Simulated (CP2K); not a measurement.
**MgTe under changes of volume**

One of the cells (26.262 Å³/atom); the others are scaled copies at fixed shape and fractional positions:

```
Te Mg
1.0
     4.20360    0.00000    0.00000
     2.10180    3.64043    0.00000
     2.10180    1.21348    3.43223
Te Mg
1 1
Cartesian
  4.2036 2.4270 1.7161
  0.0000 0.0000 0.0000
```

The cell comes from a database or a generator and needn't be the stable form of this composition.

| Property | Result |
| --- | --- |
| Program | CP2K 2026.2 |
| Functional | PBE |
| Potentials or basis | POTENTIAL_UZH Te GTH-PBE-q6, Mg GTH-PBE-q10; TZVP-MOLOPT-PBE-GTH basis |
| Density cutoff | 19048 eV |
| k mesh | 8 × 8 × 8 |
| Occupations | fermi-dirac, width 0.05 eV |
| Spin | no spin polarisation |

```tsv
volume (Å³/atom)	energy over the lowest point (meV/atom)	pressure (GPa)	gap on the mesh (eV)
24.686	43.04	5.6	0.37
25.211	?	?	?
25.736	14.81	3.1	0.34
26.262	6.57	2.0	0.33
26.787	1.74	1.0	0.32
27.312	0.00	0.1	0.31
27.837	2.23	-0.7	0.30
```

**Question.** What does the run at 25.211 Å³/atom give?

**Answer.** Energy over the lowest point 26.84 meV/atom; pressure 4.3 GPa; gap on the mesh 0.35 eV.

Worked out: A Birch-Murnaghan fit of order 3 (a polynomial in V^(-2/3)) to the other rows has its minimum at 27.27 Å³/atom with B0 = V·E''(V) = 53 GPa (rough, since the energies scatter). It gives 27.07 meV/atom at 25.211 Å³/atom, against the run's 26.84, and -dE/dV = 4.3 GPa, against 4.3. A straight line through the other rows of the gap, of slope -0.572 eV per unit of ln V, gives 0.36 eV, against the run's 0.35.

Energies are extrapolated to zero smearing.

Caveats: spin-orbit coupling is left out, which moves the levels of the heavy elements; the basis of atomic orbitals isn't converged, which shifts pressures, moduli and gaps.

A mesh can miss the band edges.

Timing: 7 timed runs behind this (PBE single point; inputs of 2 atoms) took 22 to 36 s of wall time each (median 30 s), on one thread of Arm Neoverse V1. Launch command: `OMP_NUM_THREADS=1 cp2k.psmp -i mgte_eos.inp -o mgte_eos.out`. The hosts were shared with other jobs, which can slow a run.
